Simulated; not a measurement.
## MgF2 with Ca replacing Mg: gradients before and after relaxing the atoms

Start: a supercell of MgF2 (rutile type, P4_2/mnm) built from a COD entry, with all atoms left at the host's positions.

Space group Pmmm (No. 47); a = 6.5407, b = 6.5407, c = 9.1560 Å.

| site | Wyckoff | site symmetry | x | y | z |
| --- | --- | --- | --- | --- | --- |
| Ca | 1a | mmm | 0.0000 | 0.0000 | 0.0000 |
| Mg2 | 2q | mm2 | 0.0000 | 0.0000 | 0.3333 |
| Mg4 | 1f | mmm | 0.5000 | 0.5000 | 0.0000 |
| Mg5 | 2t | mm2 | 0.5000 | 0.5000 | 0.3333 |
| Mg7 | 2s | mm2 | 0.5000 | 0.0000 | 0.1667 |
| Mg8 | 1d | mmm | 0.5000 | 0.0000 | 0.5000 |
| Mg10 | 2r | mm2 | 0.0000 | 0.5000 | 0.1667 |
| Mg11 | 1g | mmm | 0.0000 | 0.5000 | 0.5000 |
| F13 | 2i | 2mm | 0.3030 | 0.0000 | 0.0000 |
| F14 | 4w | .m. | 0.3030 | 0.0000 | 0.3333 |
| F16 | 2k | 2mm | 0.8030 | 0.5000 | 0.0000 |
| F17 | 4x | .m. | 0.8030 | 0.5000 | 0.3333 |
| F19 | 4v | m.. | 0.5000 | 0.3030 | 0.1667 |
| F20 | 2p | m2m | 0.5000 | 0.3030 | 0.5000 |
| F22 | 4u | m.. | 0.0000 | 0.8030 | 0.1667 |
| F23 | 2n | m2m | 0.0000 | 0.8030 | 0.5000 |

One atom of each set is listed.

Level of theory: DFT, PBE, plane waves and PAW, scalar-relativistic, 420 eV cutoff, Γ-centred 3×3×2 k-points, Fermi–Dirac smearing 0.01 eV.

The largest force at the start is 3.1 eV/Å. Relaxing the ions at fixed cell moves them by 0.192 Å at most (atom 24, F) and 0.074 Å rms.

```tsv
site	moved (Å)	first shell before	first shell after	V_zz before (10²¹ V/m²)	η before
Ca	0.000	6 F at 1.98–2.00 Å	6 F at 2.09–2.18 Å	3.12	0.32
Mg2	0.063	6 F at 1.98–2.00 Å	6 F at 1.95–1.98 Å	0.67	0.24
Mg4	0.000	6 F at 1.98–2.00 Å	6 F at 2.00 Å	0.72	0.29
Mg5	0.011	6 F at 1.98–2.00 Å	6 F at 1.96–2.00 Å	0.74	0.21
Mg7	0.039	6 F at 1.98–2.00 Å	6 F at 1.96–1.99 Å	0.77	0.39
Mg10	0.045	6 F at 1.98–2.00 Å	6 F at 1.92–2.02 Å	0.77	0.12
Mg11	0.000	6 F at 1.98–2.00 Å	6 F at 1.97–1.99 Å	0.73	0.24
F13	0.113	1 Ca at 1.98 Å, 2 Mg at 2.00 Å	2 Mg at 1.96 Å, 1 Ca at 2.09 Å	3.46	0.68
F16	0.018	3 Mg at 1.98–2.00 Å	3 Mg at 2.00–2.02 Å	-4.80	0.37
F22	0.192	2 Mg at 1.98–2.00 Å, 1 Ca at 2.00 Å	2 Mg at 1.92–1.95 Å, 1 Ca at 2.18 Å	4.60	0.27
F23	0.012	3 Mg at 1.98–2.00 Å	3 Mg at 1.96–1.97 Å	-4.88	0.35
```

(1) What are V_zz and η after the relaxation?

Results:

(1) 

```
site  V_zz after  η after  change of V_zz
  Ca        3.79     0.58           +0.67
 Mg2       -0.25     1.00               –
 Mg4        0.65     0.88           -0.07
 Mg5        0.83     0.26           +0.09
 Mg7       -0.96     0.87               –
Mg10        1.18     0.90           +0.41
Mg11        0.54     0.24           -0.19
 F13        3.91     0.47           +0.45
 F16       -4.23     0.31           +0.57
 F22        4.40     0.63           -0.20
 F23       -4.55     0.70           +0.33
```

The largest change of V_zz along a kept axis is on Ca, from 3.12 to 3.79. In per cent, |V_zz| changes by +22 on Ca, -27 to +53 on Mg, -12 to +13 on F (all sites that start above 0.5, bar those whose gradient vanishes or changes sign or whose main axis turns by over 40°). Where |V_zz| stays above 0.1 and the axes keep their order, η moves most on Mg4, from 0.29 to 0.88. On Ca, Mg10, Mg5 V_xx and V_yy change places (or their axes turn by over 50°), so the two values of η hide a larger change. On Mg7, Mg2 the largest principal value lies along another axis in the second run, so the two V_zz can't be compared directly. The table leaves out 5 of the 16 sites, with |V_zz| up to 5.16; their tensors move by 0.42 at most along any direction. The statements above cover all sites. The host's own positions weren't relaxed first, so part of the change far from the defect can be the host's relaxation.

The defect repeats with the cell of 36 atoms, so it feels its images: sites between two images don't show the values beside a lone defect, and zeros or small values of η there can come from the images' arrangement. F and Mg carry a gradient in the pure host already, so the values there aren't the defect's effect alone.
Before: The cell keeps the host's lattice, where the PBE pressure is 10 GPa. The neighbours have not yet relaxed around the defect (largest force 3.1 eV/Å), so the values at and beside it are those of a strained start, not of the defect in a real crystal.
After: The relaxation keeps the site symmetry mmm of the start, so the impurity can't leave its site; a start off the site could end lower. The cell keeps the host's lattice, where the PBE pressure is 8 GPa.

Cost: of two timed runs behind this (inputs of 36 atoms), the shorter took 77 s of wall time and the longer 3.3 min, on one thread of Arm Neoverse V1. Launch command: `dft run input.yaml --threads 1 --pin off --max-ram 3072MiB --backend cpu --events-out ev --progress --plain --runs-dir out`. The machines were shared with other jobs. The program was a development build.
